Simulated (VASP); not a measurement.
The system is SiO2 (Quartz).

```
CELL_PARAMETERS angstrom
4.91580 0.00000 0.00000
-2.45790 4.25721 0.00000
0.00000 0.00000 5.40910
ATOMIC_POSITIONS crystal
Si 0.53030 0.00000 0.33333
Si 0.00000 0.53030 0.66667
Si 0.46970 0.46970 0.00000
O 0.14620 0.41420 0.88100
O 0.58580 0.73200 0.21433
O 0.26800 0.85380 0.54767
O 0.41420 0.14620 0.11900
O 0.73200 0.58580 0.78567
O 0.85380 0.26800 0.45233
```

- Program: VASP 6.6.1
- Task: relaxation of cell and atoms
- Functional: PBE
- Potentials or basis: VASP PAW PBE potentials, release 64 (Si, O)
- Cutoff: 600 eV
- k mesh: 6 × 6 × 5
- Occupations: gaussian, width 0.03 eV
- Spin: no spin polarisation

At the start: pressure 7.0 GPa; volume 12.58 Å³/atom.

Question: How do energy, volume and symmetry change on relaxing?

Answer: Over 25 steps the energy falls by 10.9 meV/atom and the volume is 13.31 Å³/atom (+5.8 %); space group P3_121 (No. 152, to 0.05 Å).

Step by step:
| step | energy change (eV) | largest force (eV/Å) | pressure (GPa) | volume (Å³) |
| --- | --- | --- | --- | --- |
| 1 | 0.0000 | 0.3794 | 7.02 | 113.20 |
| 2 | 0.0866 | 0.6015 | -8.39 | 122.47 |
| 3 | -0.0866 | 0.0555 | 0.01 | 116.92 |
| 4 | -0.0866 | 0.0480 | 0.13 | 116.84 |
| 5 | -0.0873 | 0.0426 | 0.12 | 116.96 |
| 6 | -0.0889 | 0.0380 | 0.08 | 117.32 |
| 7 | -0.0904 | 0.0863 | -0.07 | 118.05 |
| 8 | -0.0910 | 0.0595 | -0.01 | 118.12 |
| 9 | -0.0915 | 0.0915 | 0.01 | 118.22 |
| 10 | -0.0916 | 0.1723 | 0.05 | 118.41 |
| 11 | -0.0917 | 0.1324 | 0.03 | 118.32 |
| 12 | -0.0919 | 0.1289 | 0.03 | 118.35 |
| 13 | -0.0927 | 0.1181 | 0.03 | 118.45 |
| 14 | -0.0940 | 0.0976 | 0.02 | 118.65 |
| 15 | -0.0959 | 0.0616 | 0.00 | 119.05 |
| 16 | -0.0968 | 0.0598 | -0.14 | 119.86 |
| 17 | -0.0969 | 0.0609 | -0.06 | 119.62 |
| 18 | -0.0972 | 0.0373 | 0.00 | 119.61 |
| 19 | -0.0974 | 0.0657 | 0.13 | 119.60 |
| 20 | -0.0976 | 0.0500 | 0.13 | 119.61 |
| 21 | -0.0979 | 0.0079 | 0.12 | 119.67 |
| 22 | -0.0979 | 0.0115 | 0.12 | 119.68 |
| 23 | -0.0979 | 0.0085 | 0.07 | 119.72 |
| 24 | -0.0979 | 0.0103 | -0.04 | 119.79 |
| 25 | -0.0979 | 0.0091 | -0.02 | 119.78 |

Final structure:
```
CELL_PARAMETERS angstrom
5.01457 0.00000 0.00000
-2.50728 4.34274 0.00000
0.00000 0.00000 5.50033
ATOMIC_POSITIONS crystal
Si 0.52491 0.00000 0.33333
Si 0.00000 0.52491 0.66667
Si 0.47509 0.47509 0.00000
O 0.15651 0.41455 0.87366
O 0.58545 0.74196 0.20699
O 0.25804 0.84349 0.54032
O 0.41455 0.15651 0.12634
O 0.74196 0.58545 0.79301
O 0.84349 0.25804 0.45968
```

Run time: the PBE cell relaxation behind this (9 atoms in its input) took 2.8 min on 4 MPI ranks of Intel Xeon 6975P-C (Granite Rapids). Launch command: `mpirun -np 4 vasp_std > vasp.out`. The host was shared with other jobs.
